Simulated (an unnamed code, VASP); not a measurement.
One calculation of CuCl, two programs

INCAR

```
SYSTEM = CuCl
ALGO = Normal ; EDIFF = 1E-7
ENCUT = 520 ; GGA = PS
ISIF = 2 ; ISMEAR = 0
LASPH = .TRUE. ; LCHARG = .TRUE.
LELF = .TRUE. ; LREAL = .FALSE.
LVHAR = .TRUE. ; LWAVE = .FALSE.
NBANDS = 16 ; NELM = 100
PREC = Accurate ; SIGMA = 0.03
```

File KPOINTS:

```
k-points
0
G
  12 12 12
  0 0 0
```

POSCAR

```
CuCl
1.0
    0.0000000000      2.5558980000      2.3514261600
    2.5558980000      0.0000000000      2.3514261600
    2.5558980000      2.5558980000      0.0000000000
Cu Cl
1 1
Direct
    0.0000000000      0.0000000000      0.0000000000
    0.5000000000      0.5000000000      0.5000000000
```

Input for the unnamed code:

```yaml
crystal:
  lattice:
    - [0.0, 2.555898, 2.35142616]
    - [2.555898, 0.0, 2.35142616]
    - [2.555898, 2.555898, 0.0]
  atoms:
    - { symbol: Cu, position: [0.0, 0.0, 0.0] }
    - { symbol: Cl, position: [0.5, 0.5, 0.5] }
basis:
  ecutwfc: 420
kpoints:
  mp_grid: { grid: [12, 12, 12] }
hamiltonian:
  xc: pbesol
scf:
  occupations: { method: gaussian, width: 0.03 }
output:
  forces: true
  stress: true
  eigenvalues: true
```

Change from the starting cell: strain +0.000 along x and y, -0.080 along z, atoms carried along.

Alike in both runs: task single point; functional PBEsol; k mesh 12 × 12 × 12; occupations gaussian, width 0.03 eV; no spin polarisation.

|  | VASP | unnamed code |
| --- | --- | --- |
| version | VASP 6.6.1 | unnamed code |
| potentials or method | VASP PAW PBE potentials, release 64 (Cu, Cl) | scalar-relativistic, plane waves, PAW |
| plane-wave cutoff (eV) | 520 | 420 |
| valence electrons in the cell | 18 | 26 |

|  | VASP | unnamed code | unnamed code less VASP |
| --- | --- | --- | --- |
| gap on the k mesh at the Fermi level (eV) | 0.29 | 0.28 | -0.017 |
| least direct gap on the mesh (eV) | 1.71 | 1.70 | -0.009 |
| pressure (GPa) | 2.8 | 2.6 | -0.22 |
| largest component of the traceless stress (GPa) | 1.99 | 1.87 | -0.122 |

The functional is the same, so the differences come from potentials, cutoffs and numerics. The two sets of potentials don't hold the same shells in valence.

Caveats: the PAW data sets were made with another functional, which shifts forces and pressure a little (VASP). A k mesh can miss the band edges.
